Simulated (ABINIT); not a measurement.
Set up this calculation in ABINIT 10.8.3 (patched build), as the native input.

| Item | Value |
| --- | --- |
| Task | single point |
| Functional | PBEsol |
| Potentials or basis | JTH PAW PBE v2.0 |
| Cutoff | 707 eV |
| k mesh | 8 × 8 × 8 |
| Occupations | fermi-dirac, width 0.05 eV |
| Spin | collinear spin, ferromagnetic start |
| Starting moments | [5.0, 5.0, 5.0, 2.5] μB |
| Fine-grid cutoff | 1306.15 eV |

The system is TiCo3.

```xyz
4
Lattice="3.5710 0.0000 0.0000 0.0000 3.5710 0.0000 0.0000 0.0000 3.5710" Properties=species:S:1:pos:R:3 pbc="T T T"
Co    1.7855    1.7855    0.0000
Co    1.7855    0.0000    1.7855
Co    0.0000    1.7855    1.7855
Ti    0.0000    0.0000    0.0000
```

One way to write it, as run:

run.abi

```
# Pseudopotentials
pp_dirpath "./"
pseudos "Co.GGA_PBE-JTH.xml, Ti.GGA_PBE-JTH.xml"

# Structure
acell 3*1.0 Angstrom
rprim
     3.5710000000     0.0000000000     0.0000000000
     0.0000000000     3.5710000000     0.0000000000
     0.0000000000     0.0000000000     3.5710000000
ntypat 2
znucl 27 22
natom 4
typat 1 1 1 2
xred
     0.5000000000     0.5000000000     0.0000000000
     0.5000000000     0.0000000000     0.5000000000
     0.0000000000     0.5000000000     0.5000000000
     0.0000000000     0.0000000000     0.0000000000

# Plane-wave basis
ecut 26.0
pawecutdg 48.0
pawxcdev 0

# k points
kptopt 1
ngkpt 8 8 8
nshiftk 1
shiftk 0.0 0.0 0.0

# Exchange and correlation
ixc -116133

# Bands and occupations
nband 40
occopt 3
tsmear 0.05 eV

# Spin
nsppol 2
spinat
     0.0000000000     0.0000000000     5.0000000000
     0.0000000000     0.0000000000     5.0000000000
     0.0000000000     0.0000000000     5.0000000000
     0.0000000000     0.0000000000     2.5000000000

# SCF cycle
nstep 100
tolvrs 1.0e-9

# Output
iomode 3
prtwf 0
prtden 0
prteig 0
prtebands 0
```

Potentials or basis: JTH PAW PBE v2.0.

The run is started by

```bash
$ abinit run.abi > log 2>&1
```

Results of the run:

| Item | Value |
| --- | --- |
| Pressure | -3.2 GPa |
| Band gap on the k mesh | none (metal or under the smearing width) |
| Net moment | 2.50 μB per cell |
| Site moments | Co +1.01; Ti -0.35 μB |
| Valence electrons inside the program's atomic spheres | Co 15.61; Ti 10.37 |

Caveat: the PAW data sets were made with another functional, which shifts forces and pressure a little; the moment fell far below its start of 5 μB, so a state of higher moment may lie lower in energy.

It took 5.5 min on 1 thread of Arm Neoverse V2, with other jobs on the host, peak memory 0.25 GiB.
